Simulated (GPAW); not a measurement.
CsPbCl3:

```xyz
5
Lattice="5.6050 0.0000 0.0000 0.0000 5.6050 0.0000 0.0000 0.0000 5.6050" Properties=species:S:1:pos:R:3 pbc="T T T"
Pb    2.8025    2.8025    2.8025
Cs    0.0000    0.0000    0.0000
Cl    2.8025    0.0000    2.8025
Cl    0.0000    2.8025    2.8025
Cl    2.8025    2.8025    0.0000
```

| Item | Value |
| --- | --- |
| Program | GPAW 26.7.0 |
| Task | relaxation of cell and atoms |
| Functional | PBEsol |
| Dispersion | D3(BJ)+ATM |
| Potentials or basis | PAW data sets generated in the run's folder for this functional |
| Cutoff | 600 eV |
| Basis | pw |
| k mesh | 5 × 5 × 5 |
| Occupations | fermi-dirac, width 0.05 eV |
| Spin | no spin polarisation |

At the start: pressure -0.8 GPa; volume 35.22 Å³/atom.

Q: How do energy, volume and symmetry change on relaxing?

A: Over 3 steps the energy falls by 2.1 meV/atom and the volume is 34.13 Å³/atom (-3.1 %); space group Pm-3m (No. 221, to 0.05 Å).

Step by step:
| step | energy change (eV) | largest force (eV/Å) | pressure (GPa) | volume (Å³) |
| --- | --- | --- | --- | --- |
| 1 | 0.0000 | 0.0000 | -0.77 | 176.09 |
| 2 | -0.0011 | 0.0000 | -0.73 | 175.83 |
| 3 | -0.0106 | 0.0000 | 0.03 | 170.67 |

Final structure:
```
Pb Cs Cl
1.0
     5.54693    0.00000    0.00000
     0.00000    5.54693    0.00000
     0.00000    0.00000    5.54693
Pb Cs Cl
1 1 3
Direct
  0.50000 0.50000 0.50000
  0.00000 0.00000 0.00000
  0.50000 0.00000 0.50000
  0.00000 0.50000 0.50000
  0.50000 0.50000 0.00000
```

Caveat: the real-space grid changes only in steps as the cell moves.

Timing: the GPAW run behind this (5 atoms in its input) needed 3.4 min of wall time on one thread of Intel Xeon at 2.5 GHz (Skylake/Cascade Lake). The host was shared, so the time is rough.
